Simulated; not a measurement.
# Sn4Pt (Ccce): equation of state

One table from this session's results is given with a row withheld; the runs are named, their logs left out.

Program: an electronic-structure code. Level of theory: DFT PBE, scalar-relativistic, plane waves, PAW. These are calculated values, not measurements.

## Starting point

Symmetry: Ccce, No. 68, orthorhombic system. The conventional cell has a = 6.549 Å, b = 11.619 Å, c = 6.510 Å, α = 90.00°, β = 90.00°, γ = 90.00°. Around Sn (site symmetry 1) lie 2 Pt at 2.83 Å and 2 Sn at 3.07 to 3.10 Å. Pt (site symmetry 222) is surrounded by 8 Sn at 2.83 Å.

As a file:

```cif
data_structure
_symmetry_space_group_name_H-M 'Ccce:1'
_symmetry_Int_Tables_number 68
_cell_length_a 6.5488
_cell_length_b 11.6190
_cell_length_c 6.5101
_cell_angle_alpha 90.000
_cell_angle_beta 90.000
_cell_angle_gamma 90.000
_cell_volume 495.35
loop_
_atom_site_label
_atom_site_type_symbol
_atom_site_symmetry_multiplicity
_atom_site_Wyckoff_symbol
_atom_site_fract_x
_atom_site_fract_y
_atom_site_fract_z
_atom_site_occupancy
Sn1 Sn 16 i 0.33315 0.12502 0.16589 1
Pt1 Pt 4 a 0.00000 0.00000 0.00000 1
```

An earlier run at PBE left this cell at 24.768 Å³/atom and -0.01 GPa (6×6×6 mesh).

Volume factors to run: 0.980, 1.020, 0.960, 1.040.

The first run:

input.yaml reads:

```yaml
crystal:
  lattice:
    - [3.2524252694, -5.7704974123, 0.0]
    - [3.2524252694, 5.7704974123, 0.0]
    - [0.0, 0.0, 6.4663606127]
  atoms:
    - { symbol: Sn, position: [0.208130229, 0.4581693175, 0.165888277] }
    - { symbol: Sn, position: [0.5418306825, 0.791869771, 0.834111723] }
    - { symbol: Sn, position: [0.708130229, 0.9581693175, 0.334111723] }
    - { symbol: Sn, position: [0.0418306825, 0.291869771, 0.665888277] }
    - { symbol: Sn, position: [0.291869771, 0.0418306825, 0.334111723] }
    - { symbol: Sn, position: [0.9581693175, 0.708130229, 0.665888277] }
    - { symbol: Sn, position: [0.791869771, 0.5418306825, 0.165888277] }
    - { symbol: Sn, position: [0.4581693175, 0.208130229, 0.834111723] }
    - { symbol: Pt, position: [0.0, 0.0, 0.0] }
    - { symbol: Pt, position: [0.5, 0.5, 0.5] }
basis:
  ecutwfc: 420
  ecutrho_ratio: 4
kpoints:
  mp_grid: { grid: [6, 6, 6] }
hamiltonian:
  xc: pbe
scf:
  occupations: { method: gaussian, width: 0.05 }
output:
  forces: true
  stress: true
  eigenvalues: true
relax:
  f_tol: 0.01
  max_steps: 40
  cell: { stress_tol: 0.1, fix: [volume] }
```

Command:

```console
$ dft run input.yaml --threads 4 --pin off --max-ram 10240MiB --backend cpu --events-out ev --progress --plain --runs-dir out
```

Among the steps run: Volume × 0.980; Volume × 1.020; Scaling the volume by 0.960; Scaling the volume by 1.040.

One of the session's tables, all rows but one given; the rest of the session is left out.

It belongs to the step «The fit». 

| volume (Å³/atom) | energy (meV/atom) | pressure (GPa) |
| --- | --- | --- |
| 23.777 | 8.13 | 2.75 |
| 24.272 | ? | ? |
| 24.768 | 0.00 | -0.01 |
| 25.263 | 1.83 | -1.13 |
| 25.758 | 6.85 | -2.07 |

Q: Estimate the row for volume (Å³/atom) = 24.272 from the others.

Worked estimate for «energy (meV/atom)». A straight line through the neighbours (23.777, 8.13) and (24.768, 0.00) gives 8.13 + (0.00 − 8.13) × (24.272 − 23.777) / (24.768 − 23.777) = 4.07; a parabola fitted to 3 rows on both sides gives 2.10.

**Answer.** energy (meV/atom): 1.93; pressure (GPa): 1.28. In «energy (meV/atom)» the line misses by +2.14 and the parabola by +0.17.

Wall time of the runs with 10 atoms in the input, where recorded: PBE fixed-volume relaxation (4 runs), 38 to 40 s each; PBE single point, 55 s. They ran on 4 threads of Intel Xeon 6975P-C (Granite Rapids). Each time covers all that its run computed. The hosts were shared with other jobs. The program was a development build.
